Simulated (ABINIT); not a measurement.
Crystal: MgTe.

```
Te Mg
1.0
     4.21429    0.00000    0.00000
    -2.10715    3.64969    0.00000
     0.00000    0.00000    6.86211
Te Mg
2 2
Direct
  0.66667 0.33333 0.75000
  0.33333 0.66667 0.25000
  0.00000 0.00000 0.00000
  0.00000 0.00000 0.50000
```

The cell comes from a database or a generator and needn't be the stable form of this composition.

Base run:

| Property | Result |
| --- | --- |
| Program | ABINIT 10.8.3 (patched build) |
| Functional | PBEsol |
| Potentials or basis | JTH PAW PBE v2.0 |
| Cutoff | 517 eV |
| k mesh | 7 × 7 × 4 |
| Occupations | fermi-dirac, width 0.05 eV |
| Spin | no spin polarisation |

Its results: band gap on the k mesh 1.04 eV, indirect (least direct gap 1.81 eV); pressure -1.2 GPa.

Q: The run is repeated on the same cell with these changes: functional from PBEsol to LDA; potentials or basis from JTH PAW PBE v2.0 to JTH PAW LDA v2.0. What comes out?

A: Band gap on the k mesh 0.97 eV, indirect (least direct gap 1.69 eV); pressure -2.7 GPa.

Caveats: spin-orbit coupling is left out, which moves the levels of the heavy elements; the mesh misses the band edges, which the band path finds closer together; the PAW data sets were made with another functional, which shifts forces and pressure a little (some runs).

Wall time of the runs with 4 atoms in the input: LDA band structure, 1.9 min; PBEsol band structure, 2.2 min. They ran on one thread of Arm Neoverse V2. Launch command: `abinit run.abi > log 2>&1`. Each time covers all that its run computed. The hosts were shared, so the times are rough.
